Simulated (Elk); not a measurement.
# Sb: equation of state with PBEsol

Sb:

```xyz
2
Lattice="3.3545 0.0000 0.0000 -1.6773 2.9051 0.0000 0.0000 0.0000 5.4702" Properties=species:S:1:pos:R:3 pbc="T T T"
Sb    1.6773    0.9684    4.1026
Sb    0.0000    1.9367    1.3675
```

This isn't the form of Sb at room conditions, which is rhombohedral.

```
Program             : Elk 11.2.3 (patched build)
Task                : equation of state
Functional          : PBEsol
Potentials or basis : APW+lo converged
rgkmax              : 10
k mesh              : 9 × 9 × 5
Occupations         : fermi-dirac, width 0.05 eV
Spin                : no spin polarisation
Muffin-tin radii    : Sb 2.6 bohr
gmaxvr              : 20
lmaxapw             : 10
lmaxo               : 10
nrmtscf             : 1.5
nxlo                : 2
lorbcnd             : yes
nempty              : 8
epspot              : 1e-06
epsengy             : 1e-05
maxscl              : 120
tforce              : yes
```

| Quantity | Value |
| --- | --- |
| Equilibrium volume | 25.99 Å³/atom |
| Bulk modulus at fixed shape and positions | 66 GPa |
| Pressure derivative of the bulk modulus | 4.2 (rough: it moves with the points fitted) |

Energy against volume, from the lowest point:
| volume (Å³/atom) | energy (meV/atom) |
| --- | --- |
| 25.055 | 7.34 |
| 25.588 | 1.15 |
| 26.121 | 0.00 |
| 26.654 | 3.20 |
| 27.187 | 10.33 |
| 27.720 | 21.07 |
| 28.253 | 35.06 |

All runs of the series together: 6.6 min on 2 threads of Arm Neoverse V2, with other jobs on the host.

Caveat: the cell was scaled at fixed shape and fractional positions, which overstates the stiffness of a crystal with free parameters, most of all of layers and chains. The run has no spin-orbit coupling, so splittings on Sb are missing.
